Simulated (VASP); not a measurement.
# TiRh (Pm-3m) in VASP: notebook, part 6 of 7

VASP 6.6.1. The steps go on from the part before.

## (88) Equation of state, LDA, 14.66 Å³/atom

The input, INCAR:

```
PREC = Accurate ; ENCUT = 460
EDIFF = 1E-6 ; ISMEAR = -1
SIGMA = 0.15 ; LREAL = False
LASPH = True ; NELM = 100
ALGO = Normal ; ISIF = 2
LWAVE = False ; LCHARG = False
ADDGRID = False
```

The input, KPOINTS:

```
regular mesh
0
Gamma
  11 11 11
```

The input, POSCAR:

```
TiRh
1.0
    3.0837331616      0.0000000000      0.0000000000
    0.0000000000      3.0837331616      0.0000000000
    0.0000000000      0.0000000000      3.0837331616
Rh Ti
1 1
Direct
    0.0000000000      0.0000000000      0.0000000000
    0.5000000000      0.5000000000      0.5000000000
```

Started as:

```sh
> cat potpaw_LDA.64/Rh_pv/POTCAR potpaw_LDA.64/Ti_sv/POTCAR > POTCAR
> mpirun -np 1 vasp_std > vasp.out
```

Wall time 12 s (1 thread of Intel Xeon 6975P-C (Granite Rapids), shared host); peak memory 0.13 GiB.

These settings aren't checked as converged: the numbers below hold their error.

What came out:

```yaml
Free_energy: -18.7706 eV
Pressure: -7.2 GPa
Band_gap_on_the_k_mesh: none (metal or under the smearing width)
```

## (89) Equation of state, LDA, 15.57 Å³/atom

INCAR is that of step 88.

KPOINTS is that of step 88.

The input, POSCAR:

```
TiRh
1.0
    3.1460475902      0.0000000000      0.0000000000
    0.0000000000      3.1460475902      0.0000000000
    0.0000000000      0.0000000000      3.1460475902
Rh Ti
1 1
Direct
    0.0000000000      0.0000000000      0.0000000000
    0.5000000000      0.5000000000      0.5000000000
```

Started as:

```sh
> cat potpaw_LDA.64/Rh_pv/POTCAR potpaw_LDA.64/Ti_sv/POTCAR > POTCAR
> mpirun -np 1 vasp_std > vasp.out
```

Wall time 12 s (1 thread of Intel Xeon 6975P-C (Granite Rapids), shared host); peak memory 0.13 GiB.

These settings aren't checked as converged: the numbers below hold their error.

What came out:

* Free energy: -18.6339 eV
* Pressure: -16.9 GPa
* Band gap on the k mesh: none (metal or under the smearing width)

## (90) Equation of state, LDA, 14.66 Å³/atom

INCAR: that of step 89 with these lines changed.

```diff
@@ -2,3 +2,3 @@
 EDIFF = 1E-6 ; ISMEAR = -1
-SIGMA = 0.15 ; LREAL = False
+SIGMA = 0.4 ; LREAL = False
 LASPH = True ; NELM = 100
```

KPOINTS is that of step 89.

The input, POSCAR:

```
TiRh
1.0
    3.0837331616      0.0000000000      0.0000000000
    0.0000000000      3.0837331616      0.0000000000
    0.0000000000      0.0000000000      3.0837331616
Rh Ti
1 1
Direct
    0.0000000000      0.0000000000      0.0000000000
    0.5000000000      0.5000000000      0.5000000000
```

Potentials or basis: VASP PAW LDA potentials, release 64 (Rh_pv, Ti_sv).

Started as:

```sh
> cat potpaw_LDA.64/Rh_pv/POTCAR potpaw_LDA.64/Ti_sv/POTCAR > POTCAR
> mpirun -np 1 vasp_std > vasp.out
```

It took 10 s on 1 thread of Intel Xeon 6975P-C (Granite Rapids), shared host; peak memory 0.13 GiB.

The run converged, but some of its settings lie outside the range that counts as converged, so its numbers aren't taken as properties of the crystal.

Results:

| Quantity | Value |
| --- | --- |
| Free energy | -19.2749 eV |
| Pressure | -4.9 GPa |
| Band gap on the k mesh | none (metal or under the smearing width) |

## (91) Equation of state, LDA, 15.57 Å³/atom

INCAR is that of step 90.

KPOINTS is that of step 90.

The input, POSCAR:

```
TiRh
1.0
    3.1460475902      0.0000000000      0.0000000000
    0.0000000000      3.1460475902      0.0000000000
    0.0000000000      0.0000000000      3.1460475902
Rh Ti
1 1
Direct
    0.0000000000      0.0000000000      0.0000000000
    0.5000000000      0.5000000000      0.5000000000
```

Started as:

```sh
> cat potpaw_LDA.64/Rh_pv/POTCAR potpaw_LDA.64/Ti_sv/POTCAR > POTCAR
> mpirun -np 1 vasp_std > vasp.out
```

It took 11 s on 1 thread of Intel Xeon 6975P-C (Granite Rapids), shared host; peak memory 0.13 GiB.

These settings aren't checked as converged: the numbers below hold their error.

Results:

| Item | Value |
| --- | --- |
| Free energy | -19.1647 eV |
| Pressure | -14.5 GPa |
| Band gap on the k mesh | none (metal or under the smearing width) |

## (92) Equation of state, LDA, 14.66 Å³/atom

INCAR: that of step 91 with these lines changed.

```diff
@@ -2,3 +2,3 @@
 EDIFF = 1E-6 ; ISMEAR = -1
-SIGMA = 0.4 ; LREAL = False
+SIGMA = 0.2 ; LREAL = False
 LASPH = True ; NELM = 100
```

KPOINTS is that of step 91.

The input, POSCAR:

```
TiRh
1.0
    3.0837331616      0.0000000000      0.0000000000
    0.0000000000      3.0837331616      0.0000000000
    0.0000000000      0.0000000000      3.0837331616
Rh Ti
1 1
Direct
    0.0000000000      0.0000000000      0.0000000000
    0.5000000000      0.5000000000      0.5000000000
```

Started as:

```sh
> cat potpaw_LDA.64/Rh_pv/POTCAR potpaw_LDA.64/Ti_sv/POTCAR > POTCAR
> mpirun -np 1 vasp_std > vasp.out
```

It took 16 s on 1 thread of Intel Xeon 6975P-C (Granite Rapids), shared host; peak memory 0.13 GiB.

The run converged, but some of its settings lie outside the range that counts as converged, so its numbers aren't taken as properties of the crystal.

What came out:

- Free energy: -18.8433 eV
- Pressure: -6.8 GPa
- Band gap on the k mesh: none (metal or under the smearing width)

## (93) Equation of state, LDA, 15.57 Å³/atom

INCAR is that of step 92.

KPOINTS is that of step 92.

The input, POSCAR:

```
TiRh
1.0
    3.1460475902      0.0000000000      0.0000000000
    0.0000000000      3.1460475902      0.0000000000
    0.0000000000      0.0000000000      3.1460475902
Rh Ti
1 1
Direct
    0.0000000000      0.0000000000      0.0000000000
    0.5000000000      0.5000000000      0.5000000000
```

Potentials or basis: VASP PAW LDA potentials, release 64 (Rh_pv, Ti_sv).

Started as:

```sh
> cat potpaw_LDA.64/Rh_pv/POTCAR potpaw_LDA.64/Ti_sv/POTCAR > POTCAR
> mpirun -np 1 vasp_std > vasp.out
```

It took 15 s on 1 thread of Intel Xeon 6975P-C (Granite Rapids), shared host; peak memory 0.14 GiB.

These settings aren't checked as converged: the numbers below hold their error.

What came out:

| Item | Value |
| --- | --- |
| Free energy | -18.7104 eV |
| Pressure | -16.6 GPa |
| Band gap on the k mesh | none (metal or under the smearing width) |

## (94) Equation of state, LDA, 14.66 Å³/atom

INCAR: that of step 93 with these lines changed.

```diff
@@ -2,3 +2,3 @@
 EDIFF = 1E-6 ; ISMEAR = -1
-SIGMA = 0.2 ; LREAL = False
+SIGMA = 0.1 ; LREAL = False
 LASPH = True ; NELM = 100
```

KPOINTS is that of step 93.

The input, POSCAR:

```
TiRh
1.0
    3.0837331616      0.0000000000      0.0000000000
    0.0000000000      3.0837331616      0.0000000000
    0.0000000000      0.0000000000      3.0837331616
Rh Ti
1 1
Direct
    0.0000000000      0.0000000000      0.0000000000
    0.5000000000      0.5000000000      0.5000000000
```

Started as:

```sh
> cat potpaw_LDA.64/Rh_pv/POTCAR potpaw_LDA.64/Ti_sv/POTCAR > POTCAR
> mpirun -np 1 vasp_std > vasp.out
```

It took 14 s on 1 thread of Intel Xeon 6975P-C (Granite Rapids), shared host; peak memory 0.12 GiB.

These settings aren't checked as converged: the numbers below hold their error.

Results:

* Free energy: -18.7146 eV
* Pressure: -7.4 GPa
* Band gap on the k mesh: none (metal or under the smearing width)

## (95) Equation of state, LDA, 15.57 Å³/atom

INCAR is that of step 94.

KPOINTS is that of step 94.

The input, POSCAR:

```
TiRh
1.0
    3.1460475902      0.0000000000      0.0000000000
    0.0000000000      3.1460475902      0.0000000000
    0.0000000000      0.0000000000      3.1460475902
Rh Ti
1 1
Direct
    0.0000000000      0.0000000000      0.0000000000
    0.5000000000      0.5000000000      0.5000000000
```

Started as:

```sh
> cat potpaw_LDA.64/Rh_pv/POTCAR potpaw_LDA.64/Ti_sv/POTCAR > POTCAR
> mpirun -np 1 vasp_std > vasp.out
```

Wall time 16 s (1 thread of Intel Xeon 6975P-C (Granite Rapids), shared host); peak memory 0.13 GiB.

The run converged, but some of its settings lie outside the range that counts as converged, so its numbers aren't taken as properties of the crystal.

What came out:

```
Free energy            : -18.5749 eV
Pressure               : -17.2 GPa
Band gap on the k mesh : none (metal or under the smearing width)
```

## (96) Equation of state, LDA, 14.66 Å³/atom

INCAR: that of step 95 with these lines changed.

```diff
@@ -2,3 +2,3 @@
 EDIFF = 1E-6 ; ISMEAR = -1
-SIGMA = 0.1 ; LREAL = False
+SIGMA = 0.05 ; LREAL = False
 LASPH = True ; NELM = 100
```

KPOINTS is that of step 95.

The input, POSCAR:

```
TiRh
1.0
    3.0837331616      0.0000000000      0.0000000000
    0.0000000000      3.0837331616      0.0000000000
    0.0000000000      0.0000000000      3.0837331616
Rh Ti
1 1
Direct
    0.0000000000      0.0000000000      0.0000000000
    0.5000000000      0.5000000000      0.5000000000
```

Potentials or basis: VASP PAW LDA potentials, release 64 (Rh_pv, Ti_sv).

Started as:

```sh
> cat potpaw_LDA.64/Rh_pv/POTCAR potpaw_LDA.64/Ti_sv/POTCAR > POTCAR
> mpirun -np 1 vasp_std > vasp.out
```

Wall time 18 s (1 thread of Intel Xeon 6975P-C (Granite Rapids), shared host); peak memory 0.13 GiB.

These settings aren't checked as converged: the numbers below hold their error.

What came out:

```yaml
Free_energy: -18.6774 eV
Pressure: -7.6 GPa
Band_gap_on_the_k_mesh: none (metal or under the smearing width)
```

## (97) Equation of state, LDA, 15.57 Å³/atom

INCAR is that of step 96.

KPOINTS is that of step 96.

The input, POSCAR:

```
TiRh
1.0
    3.1460475902      0.0000000000      0.0000000000
    0.0000000000      3.1460475902      0.0000000000
    0.0000000000      0.0000000000      3.1460475902
Rh Ti
1 1
Direct
    0.0000000000      0.0000000000      0.0000000000
    0.5000000000      0.5000000000      0.5000000000
```

Started as:

```sh
> cat potpaw_LDA.64/Rh_pv/POTCAR potpaw_LDA.64/Ti_sv/POTCAR > POTCAR
> mpirun -np 1 vasp_std > vasp.out
```

Wall time 16 s (1 thread of Intel Xeon 6975P-C (Granite Rapids), shared host); peak memory 0.12 GiB.

The run converged, but some of its settings lie outside the range that counts as converged, so its numbers aren't taken as properties of the crystal.

What came out:

```
Free energy            : -18.5356 eV
Pressure               : -17.3 GPa
Band gap on the k mesh : none (metal or under the smearing width)
```

## (98) Equation of state, LDA, 14.66 Å³/atom

INCAR: that of step 97 with these lines changed.

```diff
@@ -2,3 +2,3 @@
 EDIFF = 1E-6 ; ISMEAR = -1
-SIGMA = 0.05 ; LREAL = False
+SIGMA = 0.02 ; LREAL = False
 LASPH = True ; NELM = 100
```

KPOINTS is that of step 97.

The input, POSCAR:

```
TiRh
1.0
    3.0837331616      0.0000000000      0.0000000000
    0.0000000000      3.0837331616      0.0000000000
    0.0000000000      0.0000000000      3.0837331616
Rh Ti
1 1
Direct
    0.0000000000      0.0000000000      0.0000000000
    0.5000000000      0.5000000000      0.5000000000
```

Started as:

```sh
> cat potpaw_LDA.64/Rh_pv/POTCAR potpaw_LDA.64/Ti_sv/POTCAR > POTCAR
> mpirun -np 1 vasp_std > vasp.out
```

Wall time 16 s (1 thread of Intel Xeon 6975P-C (Granite Rapids), shared host); peak memory 0.13 GiB.

These settings aren't checked as converged: the numbers below hold their error.

What came out:

* Free energy: -18.6654 eV
* Pressure: -7.7 GPa
* Band gap on the k mesh: none (metal or under the smearing width)

## (99) Equation of state, LDA, 15.57 Å³/atom

INCAR is that of step 98.

KPOINTS is that of step 98.

The input, POSCAR:

```
TiRh
1.0
    3.1460475902      0.0000000000      0.0000000000
    0.0000000000      3.1460475902      0.0000000000
    0.0000000000      0.0000000000      3.1460475902
Rh Ti
1 1
Direct
    0.0000000000      0.0000000000      0.0000000000
    0.5000000000      0.5000000000      0.5000000000
```

Potentials or basis: VASP PAW LDA potentials, release 64 (Rh_pv, Ti_sv).

Started as:

```sh
> cat potpaw_LDA.64/Rh_pv/POTCAR potpaw_LDA.64/Ti_sv/POTCAR > POTCAR
> mpirun -np 1 vasp_std > vasp.out
```

Wall time 14 s (1 thread of Intel Xeon 6975P-C (Granite Rapids), shared host); peak memory 0.12 GiB.

The run converged, but some of its settings lie outside the range that counts as converged, so its numbers aren't taken as properties of the crystal.

Results:

```
Free energy            : -18.5231 eV
Pressure               : -17.4 GPa
Band gap on the k mesh : none (metal or under the smearing width)
```

## (100) Equation of state, LDA, 14.66 Å³/atom

The input, INCAR:

```
PREC = Accurate ; ENCUT = 460
EDIFF = 1E-6 ; ISMEAR = -5
SIGMA = 0.15 ; LREAL = False
LASPH = True ; NELM = 100
ALGO = Normal ; ISIF = 2
LWAVE = False ; LCHARG = False
ADDGRID = False
```

KPOINTS is that of step 99.

The input, POSCAR:

```
TiRh
1.0
    3.0837331616      0.0000000000      0.0000000000
    0.0000000000      3.0837331616      0.0000000000
    0.0000000000      0.0000000000      3.0837331616
Rh Ti
1 1
Direct
    0.0000000000      0.0000000000      0.0000000000
    0.5000000000      0.5000000000      0.5000000000
```

Started as:

```sh
> cat potpaw_LDA.64/Rh_pv/POTCAR potpaw_LDA.64/Ti_sv/POTCAR > POTCAR
> mpirun -np 1 vasp_std > vasp.out
```

Wall time 13 s (1 thread of Intel Xeon 6975P-C (Granite Rapids), shared host); peak memory 0.13 GiB.

The run converged, but some of its settings lie outside the range that counts as converged, so its numbers aren't taken as properties of the crystal.

Results:

```
Free energy            : -18.6671 eV
Pressure               : -7.7 GPa
Band gap on the k mesh : none (metal or under the smearing width)
```

Caveat: tetrahedron occupations give inexact forces and stress in metals.

## (101) Equation of state, LDA, 15.57 Å³/atom

INCAR is that of step 100.

KPOINTS is that of step 100.

The input, POSCAR:

```
TiRh
1.0
    3.1460475902      0.0000000000      0.0000000000
    0.0000000000      3.1460475902      0.0000000000
    0.0000000000      0.0000000000      3.1460475902
Rh Ti
1 1
Direct
    0.0000000000      0.0000000000      0.0000000000
    0.5000000000      0.5000000000      0.5000000000
```

Started as:

```sh
> cat potpaw_LDA.64/Rh_pv/POTCAR potpaw_LDA.64/Ti_sv/POTCAR > POTCAR
> mpirun -np 1 vasp_std > vasp.out
```

Run time: 12 s. Hardware: 1 thread of Intel Xeon 6975P-C (Granite Rapids), shared host; peak memory 0.13 GiB.

The run converged, but some of its settings lie outside the range that counts as converged, so its numbers aren't taken as properties of the crystal.

What came out:

```
Free energy            : -18.5238 eV
Pressure               : -17.5 GPa
Band gap on the k mesh : none (metal or under the smearing width)
```

Caveat: tetrahedron occupations give inexact forces and stress in metals.

## (102) Equation of state, LDA, 14.66 Å³/atom

INCAR: that of step 101 with these lines changed.

```diff
@@ -1,3 +1,3 @@
 PREC = Accurate ; ENCUT = 460
-EDIFF = 1E-6 ; ISMEAR = -5
+EDIFF = 1E-6 ; ISMEAR = 0
 SIGMA = 0.15 ; LREAL = False
```

KPOINTS is that of step 101.

The input, POSCAR:

```
TiRh
1.0
    3.0837331616      0.0000000000      0.0000000000
    0.0000000000      3.0837331616      0.0000000000
    0.0000000000      0.0000000000      3.0837331616
Rh Ti
1 1
Direct
    0.0000000000      0.0000000000      0.0000000000
    0.5000000000      0.5000000000      0.5000000000
```

Potentials or basis: VASP PAW LDA potentials, release 64 (Rh_pv, Ti_sv).

Started as:

```sh
> cat potpaw_LDA.64/Rh_pv/POTCAR potpaw_LDA.64/Ti_sv/POTCAR > POTCAR
> mpirun -np 1 vasp_std > vasp.out
```

It took 13 s on 1 thread of Intel Xeon 6975P-C (Granite Rapids), shared host; peak memory 0.13 GiB.

The run converged, but some of its settings lie outside the range that counts as converged, so its numbers aren't taken as properties of the crystal.

What came out:

```yaml
Free_energy: -18.6827 eV
Pressure: -7.6 GPa
Band_gap_on_the_k_mesh: none (metal or under the smearing width)
```

## (103) Equation of state, LDA, 15.57 Å³/atom

INCAR is that of step 102.

KPOINTS is that of step 102.

The input, POSCAR:

```
TiRh
1.0
    3.1460475902      0.0000000000      0.0000000000
    0.0000000000      3.1460475902      0.0000000000
    0.0000000000      0.0000000000      3.1460475902
Rh Ti
1 1
Direct
    0.0000000000      0.0000000000      0.0000000000
    0.5000000000      0.5000000000      0.5000000000
```

Started as:

```sh
> cat potpaw_LDA.64/Rh_pv/POTCAR potpaw_LDA.64/Ti_sv/POTCAR > POTCAR
> mpirun -np 1 vasp_std > vasp.out
```

It took 16 s on 1 thread of Intel Xeon 6975P-C (Granite Rapids), shared host; peak memory 0.13 GiB.

The run converged, but some of its settings lie outside the range that counts as converged, so its numbers aren't taken as properties of the crystal.

Results:

```
Free energy            : -18.5412 eV
Pressure               : -17.3 GPa
Band gap on the k mesh : none (metal or under the smearing width)
```

## (104) Equation of state, LDA, 14.66 Å³/atom

INCAR: that of step 103 with these lines changed.

```diff
@@ -1,3 +1,3 @@
 PREC = Accurate ; ENCUT = 460
-EDIFF = 1E-6 ; ISMEAR = 0
+EDIFF = 1E-6 ; ISMEAR = 1
 SIGMA = 0.15 ; LREAL = False
```

KPOINTS is that of step 103.

The input, POSCAR:

```
TiRh
1.0
    3.0837331616      0.0000000000      0.0000000000
    0.0000000000      3.0837331616      0.0000000000
    0.0000000000      0.0000000000      3.0837331616
Rh Ti
1 1
Direct
    0.0000000000      0.0000000000      0.0000000000
    0.5000000000      0.5000000000      0.5000000000
```

Started as:

```sh
> cat potpaw_LDA.64/Rh_pv/POTCAR potpaw_LDA.64/Ti_sv/POTCAR > POTCAR
> mpirun -np 1 vasp_std > vasp.out
```

Run time: 12 s. Hardware: 1 thread of Intel Xeon 6975P-C (Granite Rapids), shared host; peak memory 0.13 GiB.

These settings aren't checked as converged: the numbers below hold their error.

What came out:

```
Free energy            : -18.6645 eV
Pressure               : -7.7 GPa
Band gap on the k mesh : none (metal or under the smearing width)
```

## (105) Equation of state, LDA, 15.57 Å³/atom

INCAR is that of step 104.

KPOINTS is that of step 104.

The input, POSCAR:

```
TiRh
1.0
    3.1460475902      0.0000000000      0.0000000000
    0.0000000000      3.1460475902      0.0000000000
    0.0000000000      0.0000000000      3.1460475902
Rh Ti
1 1
Direct
    0.0000000000      0.0000000000      0.0000000000
    0.5000000000      0.5000000000      0.5000000000
```

Potentials or basis: VASP PAW LDA potentials, release 64 (Rh_pv, Ti_sv).

Started as:

```sh
> cat potpaw_LDA.64/Rh_pv/POTCAR potpaw_LDA.64/Ti_sv/POTCAR > POTCAR
> mpirun -np 1 vasp_std > vasp.out
```

Wall time 12 s (1 thread of Intel Xeon 6975P-C (Granite Rapids), shared host); peak memory 0.13 GiB.

The run converged, but some of its settings lie outside the range that counts as converged, so its numbers aren't taken as properties of the crystal.

Results:

```yaml
Free_energy: -18.5219 eV
Pressure: -17.4 GPa
Band_gap_on_the_k_mesh: none (metal or under the smearing width)
```

## (106) Equation of state, LDA, 14.66 Å³/atom

The input, INCAR:

```
PREC = Accurate ; ENCUT = 520
EDIFF = 1E-6 ; ISMEAR = -1
SIGMA = 0.15 ; LREAL = False
LASPH = True ; NELM = 100
ALGO = Normal ; ISIF = 2
LWAVE = False ; LCHARG = False
ADDGRID = False
```

KPOINTS is that of step 105.

The input, POSCAR:

```
TiRh
1.0
    3.0837331616      0.0000000000      0.0000000000
    0.0000000000      3.0837331616      0.0000000000
    0.0000000000      0.0000000000      3.0837331616
Rh Ti
1 1
Direct
    0.0000000000      0.0000000000      0.0000000000
    0.5000000000      0.5000000000      0.5000000000
```

Started as:

```sh
> cat potpaw_LDA.64/Rh_pv/POTCAR potpaw_LDA.64/Ti_sv/POTCAR > POTCAR
> mpirun -np 1 vasp_std > vasp.out
```

Wall time 12 s (1 thread of Intel Xeon 6975P-C (Granite Rapids), shared host); peak memory 0.14 GiB.

These settings aren't checked as converged: the numbers below hold their error.

Results:

| Quantity | Value |
| --- | --- |
| Free energy | -18.7717 eV |
| Pressure | -7.0 GPa |
| Band gap on the k mesh | none (metal or under the smearing width) |

## (107) Equation of state, LDA, 15.57 Å³/atom

INCAR is that of step 106.

KPOINTS is that of step 106.

The input, POSCAR:

```
TiRh
1.0
    3.1460475902      0.0000000000      0.0000000000
    0.0000000000      3.1460475902      0.0000000000
    0.0000000000      0.0000000000      3.1460475902
Rh Ti
1 1
Direct
    0.0000000000      0.0000000000      0.0000000000
    0.5000000000      0.5000000000      0.5000000000
```

Started as:

```sh
> cat potpaw_LDA.64/Rh_pv/POTCAR potpaw_LDA.64/Ti_sv/POTCAR > POTCAR
> mpirun -np 1 vasp_std > vasp.out
```

Run time: 12 s. Hardware: 1 thread of Intel Xeon 6975P-C (Granite Rapids), shared host; peak memory 0.14 GiB.

These settings aren't checked as converged: the numbers below hold their error.

What came out:

```
Free energy            : -18.6349 eV
Pressure               : -16.8 GPa
Band gap on the k mesh : none (metal or under the smearing width)
```

## (108) Equation of state, LDA, 14.66 Å³/atom

INCAR: that of step 107 with these lines changed.

```diff
@@ -1,2 +1,2 @@
-PREC = Accurate ; ENCUT = 520
+PREC = Low ; ENCUT = 520
 EDIFF = 1E-6 ; ISMEAR = -1
```

KPOINTS is that of step 107.

The input, POSCAR:

```
TiRh
1.0
    3.0837331616      0.0000000000      0.0000000000
    0.0000000000      3.0837331616      0.0000000000
    0.0000000000      0.0000000000      3.0837331616
Rh Ti
1 1
Direct
    0.0000000000      0.0000000000      0.0000000000
    0.5000000000      0.5000000000      0.5000000000
```

Potentials or basis: VASP PAW LDA potentials, release 64 (Rh_pv, Ti_sv).

Started as:

```sh
> cat potpaw_LDA.64/Rh_pv/POTCAR potpaw_LDA.64/Ti_sv/POTCAR > POTCAR
> mpirun -np 1 vasp_std > vasp.out
```

Wall time 9.4 s (1 thread of Intel Xeon 6975P-C (Granite Rapids), shared host); peak memory 0.12 GiB.

These settings aren't checked as converged: the numbers below hold their error.

Results:

- Free energy: -18.7732 eV
- Pressure: -7.0 GPa
- Band gap on the k mesh: none (metal or under the smearing width)

(Part 6 of 7 ends here.)
